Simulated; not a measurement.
Input of a run:

The input input.yaml:

```yaml
crystal:
  lattice:
    - [3.4762295762, 0.0, 0.0]
    - [-1.7381147881, 3.0105031223, 0.0]
    - [0.0, 0.0, 4.148076]
  atoms:
    - { symbol: Cd, position: [0.0, 0.0, 0.0] }
    - { symbol: O, position: [0.3333333333, 0.6666666667, 0.244219] }
    - { symbol: O, position: [0.6666666667, 0.3333333333, 0.755781] }
hamiltonian:
  xc: pbe
  pseudopotentials: { kind: paw }
kpoints:
  mp_grid: { grid: [9, 9, 7] }
scf:
  occupations: { method: gaussian, width: 0.028 }
output:
  forces: true
  stress: true
  eigenvalues: true
```

Potentials or basis: built-in PAW.

Launch:

```console
$ dft run input.yaml --threads 2 --pin off --max-ram 5632MiB --backend cpu --events-out ev --progress --plain --runs-dir out
```

**Question.** Predict the band gap on the k mesh.

**Answer.** None (metal or under the smearing width).

**Question.** Estimate the pressure.

**Answer.** -5.5 GPa.

Forces on the atoms (eV/Å):
```
Cd   0.000  0.000  0.000
O    0.000  0.000 -0.064
O    0.000  0.000  0.064
```

Caveat: the pressure holds a Pulay correction of +0.6 GPa for the finite cutoff.

Run time: the PBE single point behind this (3 atoms in its input) took 1.5 s of wall time on 2 threads of Arm Neoverse V1, with a peak memory of 0.33 GiB. The host was shared, so the time is rough. The program was a development build.
